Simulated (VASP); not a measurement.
# Cu2O (Cuprite) (Pn-3m) in VASP: a series of runs

The runs below take Cu2O (Cuprite) through relaxation of cell and atoms, single point, with PBEsol+D3(BJ), PBE, vdW-DF2, rev-vdW-DF2, vdW-DF.

Everything below comes from runs of VASP 6.6.1. Logs are shortened: lines on timing, memory, paths and dates and some standing lists are left out, and cuts for length are marked.

**Measured values to compare with.**

“Importance of surface oxygen vacancies for ultrafast hot carrier relaxation and transport in Cu2O”, 2021, arxiv:2103.03167 quotes, for a bulk crystal of Cu2O: band gap 2.17 eV (direct).

The results are compared with them further down.

### 1 The structure

Symmetry: Pn-3m, No. 224, cubic system. Conventional cell: a = 4.260 Å, b = 4.260 Å, c = 4.260 Å, α = 90.00°, β = 90.00°, γ = 90.00°. Around Cu (site symmetry -3m) lie 2 O at 1.84 Å. Around O (site symmetry -43m) lie 4 Cu at 1.84 Å.

### 2 Relaxation of cell and atoms, PBEsol+D3(BJ)

INCAR

```
ALGO = Normal
EDIFF = 1E-6
EDIFFG = -0.02
ENCUT = 600
GGA = PS
IBRION = 2
ISIF = 3
ISMEAR = -1
IVDW = 12
LASPH = True
LCHARG = False
LREAL = False
LWAVE = False
NELM = 60
NSW = 60
PREC = Accurate
SIGMA = 0.05
```

KPOINTS

```
k-points
0
Gamma
  6 6 6
```

POSCAR

```
Cu2O
1.0
    4.2600000000      0.0000000000      0.0000000000
    0.0000000000      4.2600000000      0.0000000000
    0.0000000000      0.0000000000      4.2600000000
Cu O
4 2
Direct
    0.7500000000      0.2500000000      0.7500000000
    0.7500000000      0.7500000000      0.2500000000
    0.2500000000      0.7500000000      0.7500000000
    0.2500000000      0.2500000000      0.2500000000
    0.5000000000      0.5000000000      0.5000000000
    0.0000000000      0.0000000000      0.0000000000
```

Potentials or basis: VASP PAW PBE potentials, release 64 (Cu, O).

Started as:

```sh
$ cat potpaw_PBE.64/Cu/POTCAR potpaw_PBE.64/O/POTCAR > POTCAR
$ mpirun -np 1 vasp_std > vasp.out
```

OUTCAR:

```text
EDIFF = 1E-6
   EDIFFG = -0.02
   ENCUT = 600
   GGA = PS
   IBRION = 2
   ISIF = 3
   ISMEAR = -1
   IVDW = 12
   LASPH = True
   LREAL = False
   NELM = 60
   NSW = 60
   PREC = Accurate
 IVDW          = 12

 ion  position               nearest neighbor table
   1  0.750  0.250  0.750-   5 1.84   6 1.84
   2  0.750  0.750  0.250-   5 1.84   6 1.84
   3  0.250  0.750  0.750-   5 1.84   6 1.84
   4  0.250  0.250  0.250-   5 1.84   6 1.84
   5  0.500  0.500  0.500-   1 1.84   2 1.84   3 1.84   4 1.84
   6  0.000  0.000  0.000-   1 1.84   2 1.84   3 1.84   4 1.84

  LATTYP: Found a simple cubic cell.
 ALAT       =     4.2600000000

  Lattice vectors:

 A1 = (   4.2600000000,   0.0000000000,   0.0000000000)
 A2 = (   0.0000000000,   4.2600000000,   0.0000000000)
 A3 = (   0.0000000000,   0.0000000000,   4.2600000000)

Analysis of symmetry for initial positions (statically):
=====================================================================
 Subroutine PRICEL returns:
 Original cell was already a primitive cell.

 Routine SETGRP: Setting up the symmetry group for a
 simple cubic supercell.

 Subroutine GETGRP returns: Found 48 space group operations
 (whereof 24 operations were pure point group operations)
 out of a pool of 48 trial point group operations.

The static configuration has the point symmetry T_d .
 The point group associated with its full space group is O_h .

Analysis of symmetry for dynamics (positions and initial velocities):
=====================================================================
 Subroutine PRICEL returns:
 Original cell was already a primitive cell.

 Routine SETGRP: Setting up the symmetry group for a
 simple cubic supercell.

 Subroutine GETGRP returns: Found 48 space group operations
 (whereof 24 operations were pure point group operations)
 out of a pool of 48 trial point group operations.

The dynamic configuration has the point symmetry T_d .
 The point group associated with its full space group is O_h .

 Subroutine INISYM returns: Found 48 space group operations
 (whereof 24 operations are pure point group operations),
 and found     1 'primitive' translations

----------------------------------------------------------------------------------------

                                     Primitive cell

  volume of cell :      77.3088

  direct lattice vectors                    reciprocal lattice vectors
     4.260000000  0.000000000  0.000000000     0.234741784  0.000000000  0.000000000
     0.000000000  4.260000000  0.000000000     0.000000000  0.234741784  0.000000000
     0.000000000  0.000000000  4.260000000     0.000000000  0.000000000  0.234741784

  length of vectors
     4.260000000  4.260000000  4.260000000     0.234741784  0.234741784  0.234741784

  position of ions in fractional coordinates (direct lattice)
     0.750000000  0.250000000  0.750000000
     0.750000000  0.750000000  0.250000000
     0.250000000  0.750000000  0.750000000
     0.250000000  0.250000000  0.250000000
     0.500000000  0.500000000  0.500000000
     0.000000000  0.000000000  0.000000000

  ion indices of the primitive-cell ions
   primitive index   ion index
                 1           1
                 2           2
                 3           3
                 4           4
                 5           5
                 6           6

----------------------------------------------------------------------------------------

 KPOINTS: k-points

Automatic generation of k-mesh.
 Grid dimensions read from file:
 generate k-points for:    6    6    6

 Generating k-lattice:

  Cartesian coordinates                     Fractional coordinates (reciprocal lattice)
     0.039123631  0.000000000  0.000000000     0.166666667  0.000000000  0.000000000
     0.000000000  0.039123631  0.000000000     0.000000000  0.166666667  0.000000000
     0.000000000  0.000000000  0.039123631     0.000000000  0.000000000  0.166666667

  Length of vectors
     0.039123631  0.039123631  0.039123631

  Shift w.r.t. Gamma in fractional coordinates (k-lattice)
     0.000000000  0.000000000  0.000000000

 Subroutine IBZKPT returns following result:
 ===========================================

 Found     20 irreducible k-points:

 Following reciprocal coordinates:
            Coordinates               Weight
  0.000000  0.000000  0.000000      1.000000
  0.166667  0.000000  0.000000      6.000000
  0.333333  0.000000  0.000000      6.000000
  0.500000  0.000000  0.000000      3.000000
  0.166667  0.166667  0.000000     12.000000
  0.333333  0.166667  0.000000     24.000000
[... 12 lines left out ...]
  0.500000  0.500000  0.333333      6.000000
  0.500000  0.500000  0.500000      1.000000
   k-points           NKPTS =     20   k-points in BZ     NKDIM =     20   number of bands    NBANDS=     33
   number of dos      NEDOS =    301   number of ions     NIONS =      6
   total plane-waves  NPLWV =  46656
   dimension x,y,z NGX =    36 NGY =   36 NGZ =   36
   dimension x,y,z NGXF=    72 NGYF=   72 NGZF=   72
   ions per type =               4   2
   NGX,Y,Z   is equivalent  to a cutoff of  14.05, 14.05, 14.05 a.u.
   NGXF,Y,Z  is equivalent  to a cutoff of  28.10, 28.10, 28.10 a.u.
 SYSTEM =  unknown system
   PREC   = accura    normal or accurate (medium, high low for compatibility)
   ISTART =      0    job   : 0-new  1-cont  2-samecut
   ICHARG =      2    charge: 1-file 2-atom 10-const
   ISPIN  =      1    spin polarized calculation?
   LNONCOLLINEAR =      F non collinear calculations
   LSORBIT =      F    spin-orbit coupling
   LASPH  =      T    aspherical Exc in radial PAW
   ENCUT  =  600.0 eV  44.10 Ry    6.64 a.u.   8.51  8.51  8.51*2*pi/ulx,y,z
   NELM   =     60;   NELMIN=  2; NELMDL= -5     # of ELM steps
   EDIFF  = 0.1E-05   stopping-criterion for ELM
   LREAL  =      F    real-space projection
   EDIFFG = -.2E-01   stopping-criterion for IOM
   NSW    =     60    number of steps for IOM
   IBRION =      2    ionic relax: 0-MD 1-quasi-New 2-CG
   NFREE  =      1    steps in history (QN), initial steepest desc. (CG)
   ISIF   =      3    stress and relaxation
   ISYM   =      2    0-nonsym 1-usesym 2-fastsym
   POTIM  = 0.5000    time-step for ionic-motion
   TEBEG  =    0.0;   TEEND  =   0.0 temperature during run
   PSTRESS=    0.0 pullay stress
   NELECT =      56.0000    total number of electrons
   NUPDOWN=      -1.0000    fix difference up-down
   EMIN   =  10.00;   EMAX   =-10.00  energy-range for DOS
   EFERMI =   0.00;   METHOD = LEGACY
   ISMEAR =    -1;   SIGMA  =   0.05  broadening in eV -4-tet -1-fermi 0-gaus
   EFERMI_NEDOS =   21; number of points for ismear=-14 and -15
   IALGO  =     38    algorithm
   IMIX   =      4    mixing-type and parameters
     AMIX     =   0.40;   BMIX     =  1.00
     AMIX_MAG =   1.60;   BMIX_MAG =  1.00
  volume/ion in A,a.u.               =      12.88        86.95
  Fermi-wavevector in a.u.,A,eV,Ry     =   1.470261  2.778391 29.411289  2.161669
  Thomas-Fermi vector in A             =   2.585540
   LORBIT       =      0    0 simple, 1 ext, 2 COOP (PROOUT), +10 PAW based schemes
   GGA     = PS    functional components
   LHFCALC =     F    Hartree Fock is set to
   AEXX    =    0.0000 exact exchange contribution
   IVDW    =    12    specifies the selected vdW correction
   LEPSILON=     F    determine dielectric tensor
   LRPA    =     F    only Hartree local field effects (RPA)
 conjugate gradient relaxation of ions
 non-spin polarized calculation
  energy-cutoff  :      600.00
  volume of cell :       77.31
 maximum number of plane-waves:      2601
 NGX is ok and might be reduce to    36
   NGX = 17   NGY = 17   NGZ = 17

--------------------------------------- Ionic step        1  -------------------------------------------

 number of electron      55.9999977 magnetization

 Free energy of the ion-electron system (eV)
  ---------------------------------------------------
  ext. energy  EPLUGINS =         0.00000000
  ---------------------------------------------------
  free energy    TOTEN  =       -29.96000424 eV

  energy without entropy =      -29.95989563  energy(sigma->0) =      -29.95994994

------------------------ aborting loop because EDIFF is reached ----------------------------------------

 Edisp (eV)   -1.59877

 E8    (eV) :    -1.0040

  FORCE on cell =-STRESS in cart. coord.  units (eV):
  Direction    XX          YY          ZZ          XY          YZ          ZX
  --------------------------------------------------------------------------------------
  -------------------------------------------------------------------------------------
  Total      -2.86050    -2.86050    -2.86050     0.00000     0.00000     0.00000
  in kB     -59.28213   -59.28213   -59.28213     0.00000     0.00000     0.00000
  external pressure =      -59.28 kB  Pullay stress =        0.00 kB
[... 69 lines left out ...]
  energy  without entropy=      -31.6119556258  energy(sigma->0) =      -31.61196727

--------------------------------------- Ionic step        3  -------------------------------------------

 number of electron      56.0000059 magnetization

 Free energy of the ion-electron system (eV)
  ---------------------------------------------------
  ext. energy  EPLUGINS =         0.00000000
  ---------------------------------------------------
  free energy    TOTEN  =       -29.94937074 eV

  energy without entropy =      -29.94933172  energy(sigma->0) =      -29.94935123

 E-fermi :   5.5097     XC(G=0): -11.5391

 val. band max:        5.1545059496   @ k =   0.0000   0.0000   0.0000
 cond. band min:       5.7729737578   @ k =   0.0000   0.0000   0.0000
 fundamental gap:      0.6184678082
 Fermi energy:         5.5097313367

 k-point     1 :       0.0000    0.0000    0.0000
  band No.  band energies     occupation
      1     -15.3515      2.00000
      2     -14.4963      2.00000
      3      -2.5717      2.00000
      4      -2.5717      2.00000
      5      -2.5717      2.00000
      6      -0.0606      2.00000
[... 746 lines left out ...]
  FREE ENERGIE OF THE ION-ELECTRON SYSTEM (eV)
  ---------------------------------------------------
  free  energy   TOTEN  =       -31.6282474917 eV

  energy  without entropy=      -31.6282084715  energy(sigma->0) =      -31.62822798

 reached required accuracy - stopping structural energy minimisation
```

It took 93 s on 1 thread of Intel Xeon Platinum 8488C (Sapphire Rapids), shared host; peak memory 0.23 GiB.

Results:

```
Free energy                            : -31.6282 eV
Relaxed volume                         : 12.29 Å³/atom
Relaxed cell                           : a = 4.193 Å, b = 4.193 Å, c = 4.193 Å, α = 90.00°, β = 90.00°, γ = 90.00°
Space group after relaxing (to 0.05 Å) : Pn-3m (No. 224)
Energy gained by relaxing              : 11.6 meV/atom
Ionic steps                            : 3
Pressure after relaxing                : 0.0 GPa
Band gap on the k mesh                 : 0.62 eV, direct
Dispersion energy per atom             : -0.280 eV
```

The path:
```csv
step,energy change (eV),largest force (eV/Å),pressure (GPa),volume (Å³)
1,0.0000,0.0000,-5.93,77.31
2,-0.0532,0.0000,3.30,72.10
3,-0.0695,0.0000,-0.02,73.72
```

Final structure:
```
Cu O
1.0
     4.19307    0.00000    0.00000
     0.00000    4.19307    0.00000
     0.00000    0.00000    4.19307
Cu O
4 2
Cartesian
  3.1448 1.0483 3.1448
  3.1448 3.1448 1.0483
  1.0483 3.1448 3.1448
  1.0483 1.0483 1.0483
  2.0965 2.0965 2.0965
  0.0000 0.0000 0.0000
```

Caveat: the PAW data sets were made with another functional, which shifts forces and pressure a little.

### 3 Single point, PBE

INCAR

```
SYSTEM = Cu2O
PREC     = Accurate       ! precision mode
ENCUT    = 520            ! plane-wave cutoff, eV
EDIFF    = 1E-6           ! SCF threshold, eV
ISMEAR   = 0              ! smearing method
SIGMA    = 0.013000000000000001 ! smearing width, eV
LREAL    = .False.        ! projectors in reciprocal space
LASPH    = .True.         ! aspherical terms in the spheres
NELM     = 100            ! most SCF steps
ALGO     = Normal         ! electronic algorithm
ISIF     = 2              ! what is computed and relaxed
LWAVE    = .False.        ! write WAVECAR
LCHARG   = .True.         ! write CHGCAR
GGA      = PE             ! functional
LELF     = .True.         ! ELF
LVHAR    = .True.
```

KPOINTS

```
regular mesh
0
Gamma
  6 6 6
  0 0 0
```

POSCAR is that of step 2.

Potentials or basis: VASP PAW PBE potentials, release 64 (Cu, O).

Started as:

```sh
$ cat potpaw_PBE.64/Cu/POTCAR potpaw_PBE.64/O/POTCAR > POTCAR
$ mpirun -np 1 vasp_std > vasp.out
```

OUTCAR:

```text
SYSTEM = Cu2O
   PREC = Accurate
   ENCUT = 520
   EDIFF = 1E-6
   ISMEAR = 0
   LREAL = .False.
   LASPH = .True.
   NELM = 100
   ISIF = 2
   GGA = PE

 ion  position               nearest neighbor table
   1  0.750  0.250  0.750-   5 1.84   6 1.84
   2  0.750  0.750  0.250-   5 1.84   6 1.84
   3  0.250  0.750  0.750-   5 1.84   6 1.84
   4  0.250  0.250  0.250-   5 1.84   6 1.84
   5  0.500  0.500  0.500-   1 1.84   2 1.84   3 1.84   4 1.84
   6  0.000  0.000  0.000-   1 1.84   2 1.84   3 1.84   4 1.84

  LATTYP: Found a simple cubic cell.
 ALAT       =     4.2600000000

  Lattice vectors:

 A1 = (   4.2600000000,   0.0000000000,   0.0000000000)
 A2 = (   0.0000000000,   4.2600000000,   0.0000000000)
 A3 = (   0.0000000000,   0.0000000000,   4.2600000000)

Analysis of symmetry for initial positions (statically):
=====================================================================
 Subroutine PRICEL returns:
 Original cell was already a primitive cell.

 Routine SETGRP: Setting up the symmetry group for a
 simple cubic supercell.

[... 174 lines left out ...]

 val. band max:        4.7745963052   @ k =   0.0000   0.0000   0.0000
 cond. band min:       5.3133987555   @ k =   0.0000   0.0000   0.0000
 fundamental gap:      0.5388024503
 Fermi energy:         4.8801801089

 k-point     1 :       0.0000    0.0000    0.0000
  band No.  band energies     occupation
      1     -15.3861      2.00000
      2     -14.6478      2.00000
      3      -2.4732      2.00000
      4      -2.4732      2.00000
      5      -2.4732      2.00000
      6      -0.0894      2.00000
[... 709 lines left out ...]
     32       9.6704      0.00000
     33       9.6704      0.00000

------------------------ aborting loop because EDIFF is reached ----------------------------------------

  FORCE on cell =-STRESS in cart. coord.  units (eV):
  Direction    XX          YY          ZZ          XY          YZ          ZX
  --------------------------------------------------------------------------------------
  -------------------------------------------------------------------------------------
  Total        1.9310971      1.9310971      1.9310971     -0.0000000     -0.0000000     -0.0000000
  in kB       40.0208123     40.0208123     40.0208123     -0.0000000     -0.0000000     -0.0000000
  external PRESSURE =      40.0208123 kB  Pullay stress =       0.0000000 kB

 VOLUME and BASIS-vectors are now :
 -----------------------------------------------------------------------------
  energy-cutoff  :      520.00
  volume of cell :       77.31
      direct lattice vectors                 reciprocal lattice vectors
     4.260000000  0.000000000  0.000000000     0.234741784  0.000000000  0.000000000
     0.000000000  4.260000000  0.000000000     0.000000000  0.234741784  0.000000000
     0.000000000  0.000000000  4.260000000     0.000000000  0.000000000  0.234741784

 POSITION                                       TOTAL-FORCE (eV/Angst)
 -----------------------------------------------------------------------------------
      3.19500      1.06500      3.19500        -0.000000     -0.000000      0.000000
      3.19500      3.19500      1.06500         0.000000     -0.000000      0.000000
      1.06500      3.19500      3.19500        -0.000000      0.000000      0.000000
      1.06500      1.06500      1.06500         0.000000     -0.000000     -0.000000
      2.13000      2.13000      2.13000        -0.000000     -0.000000     -0.000000
      0.00000      0.00000      0.00000        -0.000000     -0.000000     -0.000000
 -----------------------------------------------------------------------------------
    total drift:                               -0.000000      0.000000      0.000000

  FREE ENERGIE OF THE ION-ELECTRON SYSTEM (eV)
  ---------------------------------------------------
  free  energy   TOTEN  =       -27.2536127733 eV

  energy  without entropy=      -27.2536127733  energy(sigma->0) =      -27.25361277
```

OSZICAR:

```text
N       E                     dE             d eps       ncg     rms          rms(c)
DAV:   1     0.527686471692E+03    0.52769E+03   -0.25624E+04  1320   0.267E+03
DAV:   2     0.602803845826E+02   -0.46741E+03   -0.45645E+03  1339   0.480E+02
DAV:   3    -0.273703192854E+02   -0.87651E+02   -0.84776E+02  1912   0.227E+02
DAV:   4    -0.333061123778E+02   -0.59358E+01   -0.58630E+01  2028   0.654E+01
DAV:   5    -0.333787014626E+02   -0.72589E-01   -0.72457E-01  1891   0.924E+00    0.185E+01
DAV:   6    -0.304054397892E+02    0.29733E+01   -0.67648E+01  1906   0.150E+02    0.123E+01
DAV:   7    -0.271764577705E+02    0.32290E+01   -0.16004E+01  1786   0.957E+01    0.330E+00
DAV:   8    -0.272841617124E+02   -0.10770E+00   -0.19727E+00  1684   0.895E+00    0.165E+00
DAV:   9    -0.272600813200E+02    0.24080E-01   -0.10084E-01  1998   0.426E+00    0.599E-01
DAV:  10    -0.272549677824E+02    0.51135E-02   -0.41794E-02  1906   0.317E+00    0.299E-01
DAV:  11    -0.272537562960E+02    0.12115E-02   -0.10755E-02  2258   0.121E+00    0.943E-02
DAV:  12    -0.272536019560E+02    0.15434E-03   -0.13464E-03  2002   0.365E-01    0.246E-02
DAV:  13    -0.272536142416E+02   -0.12286E-04   -0.17428E-04  1884   0.161E-01    0.962E-03
DAV:  14    -0.272536128974E+02    0.13442E-05   -0.12757E-05  1815   0.751E-02    0.312E-03
DAV:  15    -0.272536127733E+02    0.12402E-06   -0.54160E-07   766   0.160E-02
   1 F= -.27253613E+02 E0= -.27253613E+02  d E =-.229157E-32
```

Wall time 48 s (1 thread of Intel Xeon Platinum 8375C at 2.90GHz (Ice Lake), shared host); peak memory 0.19 GiB.

Results:

| Property | Result |
| --- | --- |
| Free energy | -27.2536 eV |
| Pressure | 4.0 GPa |
| Band gap on the k mesh | 0.54 eV, direct |

Levels at points of the mesh, in eV from the valence-band top:
| k point | band 25 | band 26 | band 27 | band 28 | band 29 | band 30 | band 31 | band 32 |
| --- | --- | --- | --- | --- | --- | --- | --- | --- |
| (0.00, 0.00, 0.00) | -1.57 | 0.00 | 0.00 | 0.00 | 0.54 | 1.25 | 1.25 | 7.95 |
| (0.50, 0.00, 0.00) | -1.20 | -1.20 | -0.39 | -0.39 | 2.27 | 2.27 | 4.24 | 4.24 |
| (0.50, 0.50, 0.00) | -1.21 | -1.21 | -0.65 | -0.65 | 1.92 | 1.92 | 3.86 | 3.86 |
| (0.50, 0.50, 0.50) | -0.99 | -0.57 | -0.57 | -0.57 | 2.46 | 2.46 | 2.46 | 4.90 |

[end of part 1 of 2]
